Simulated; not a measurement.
# In2O3 with Pb replacing In: gradients before and after relaxing the atoms

Start: a supercell of In2O3 (corundum type, R-3c) built from a COD entry, with all atoms left at the host's positions.

Space group R3:H (No. 146); a = 10.9740, c = 14.5100 Å, γ = 120.00°.

```
site  Wyckoff  site symmetry       x       y       z
  Pb       3a             3.  0.0000  0.0000  0.3573
 In2       9b              1  0.1667  0.8333  0.6906
 In5       3a             3.  0.0000  0.0000  0.1427
 In6       9b              1  0.1667  0.8333  0.4760
 In9       3a             3.  0.0000  0.0000  0.6427
In10       9b              1  0.8333  0.1667  0.3094
In13       3a             3.  0.0000  0.0000  0.8573
In14       9b              1  0.8333  0.1667  0.5240
 O17       9b              1  0.8157  0.9823  0.5833
 O18       9b              1  0.3157  0.4823  0.5833
 O19       9b              1  0.1490  0.1490  0.2500
 O20       9b              1  0.3157  0.9823  0.5833
 O29       9b              1  0.1843  0.0177  0.4167
 O30       9b              1  0.6843  0.5177  0.4167
 O31       9b              1  0.8510  0.8510  0.7500
 O32       9b              1  0.6843  0.0177  0.4167
```

One atom of each set is listed; the run and its k-mesh use a cell of 40 atoms with edges of 7.97, 7.97, 7.97 Å.

Level of theory: DFT, PBE, plane waves and PAW, scalar-relativistic, 420 eV cutoff, Γ-centred 3×3×3 k-points, Fermi–Dirac smearing 0.01 eV, cell charge -1.

The largest force at the start is 1.8 eV/Å. Relaxing the ions at fixed cell moves them by 0.286 Å at most (atom 37, O) and 0.098 Å rms.

```json
{"site": "Pb", "moved (Å)": "0.265", "first shell before": "6 O at 2.12–2.26 Å", "first shell after": "6 O at 2.30–2.51 Å", "V_zz before (10²¹ V/m²)": "11.98", "η before": "0.00"}
{"site": "In2", "moved (Å)": "0.023", "first shell before": "6 O at 2.12–2.26 Å", "first shell after": "6 O at 2.10–2.31 Å", "V_zz before (10²¹ V/m²)": "4.83", "η before": "0.01"}
{"site": "In5", "moved (Å)": "0.069", "first shell before": "6 O at 2.12–2.26 Å", "first shell after": "6 O at 2.10–2.22 Å", "V_zz before (10²¹ V/m²)": "5.16", "η before": "0.00"}
{"site": "In6", "moved (Å)": "0.051", "first shell before": "6 O at 2.12–2.26 Å", "first shell after": "6 O at 2.07–2.26 Å", "V_zz before (10²¹ V/m²)": "4.76", "η before": "0.06"}
{"site": "In10", "moved (Å)": "0.026", "first shell before": "6 O at 2.12–2.26 Å", "first shell after": "6 O at 2.11–2.26 Å", "V_zz before (10²¹ V/m²)": "4.92", "η before": "0.08"}
{"site": "In14", "moved (Å)": "0.034", "first shell before": "6 O at 2.12–2.26 Å", "first shell after": "6 O at 2.09–2.30 Å", "V_zz before (10²¹ V/m²)": "4.91", "η before": "0.05"}
{"site": "O19", "moved (Å)": "0.066", "first shell before": "3 In at 2.12–2.26 Å, 1 Pb at 2.26 Å", "first shell after": "3 In at 2.09–2.22 Å, 1 Pb at 2.51 Å", "V_zz before (10²¹ V/m²)": "-4.32", "η before": "0.48"}
{"site": "O29", "moved (Å)": "0.286", "first shell before": "3 In at 2.12–2.26 Å, 1 Pb at 2.12 Å", "first shell after": "3 In at 2.07–2.19 Å, 1 Pb at 2.30 Å", "V_zz before (10²¹ V/m²)": "-4.52", "η before": "0.62"}
{"site": "O30", "moved (Å)": "0.070", "first shell before": "4 In at 2.12–2.26 Å", "first shell after": "4 In at 2.10–2.28 Å", "V_zz before (10²¹ V/m²)": "-4.37", "η before": "0.56"}
{"site": "O31", "moved (Å)": "0.050", "first shell before": "4 In at 2.12–2.26 Å", "first shell after": "4 In at 2.11–2.24 Å", "V_zz before (10²¹ V/m²)": "-4.41", "η before": "0.56"}
```

Q: How do the gradients change?

A: 

```
site  V_zz after  η after  change of V_zz
  Pb        21.1     0.00           +9.11
 In2        5.93     0.26           +1.10
 In5        3.34     0.00           -1.82
 In6       -5.32     0.96               –
In10        4.47     0.52           -0.45
In14       -7.61     0.63               –
 O19       -5.45     0.69           -1.13
 O29        4.50     0.90               –
 O30       -4.24     0.87           +0.13
 O31       -3.90     0.87           +0.51
```

The largest change of V_zz along a kept axis is on Pb, from 11.98 to 21.1. In per cent, |V_zz| changes by +76 on Pb, -35 to +23 on In, -12 to +26 on O (all sites that start above 0.5, bar those whose gradient vanishes or changes sign or whose main axis turns by over 40°). Where |V_zz| stays above 0.1 and the axes keep their order, η moves most on In10, from 0.08 to 0.52. On In14, In6, O29 the largest principal value lies along another axis in the second run, so the two V_zz can't be compared directly. The table leaves out 6 of the 16 sites, with |V_zz| up to 4.94; their tensors move by 1.37 at most along any direction. The statements above cover all sites. The host's own positions weren't relaxed first, so part of the change far from the defect can be the host's relaxation.

The defect repeats with the cell of 40 atoms, so it feels its images: sites between two images don't show the values beside a lone defect, and zeros or small values of η there can come from the images' arrangement. In and O carry a gradient in the pure host already, so the values there aren't the defect's effect alone. A uniform background compensates the cell's charge. Spin–orbit coupling is left out, which by the program's warning shifts gradients at and beside heavy atoms such as Pb by some per cent, and by up to a factor of two.
Before: The cell keeps the host's lattice, where the PBE pressure is 13 GPa (in a charged cell this depends on the convention for the mean potential). The neighbours have not yet relaxed around the defect (largest force 1.8 eV/Å), so a real crystal will differ.
After: The relaxation keeps the site symmetry 3 of the start, so the impurity can move only along its axis; a start off the site could end lower. The cell keeps the host's lattice, where the PBE pressure is 11 GPa (in a charged cell this depends on the convention for the mean potential).

Time and hardware: of two timed runs behind this (inputs of 40 atoms), the shorter took 3.1 min of wall time and the longer 10 min, on one thread of Arm Neoverse V1. Launch command: `dft run input.yaml --threads 1 --pin off --max-ram 3072MiB --backend cpu --events-out ev --progress --plain --runs-dir out`. The machines were shared with other jobs. The program was a development build.
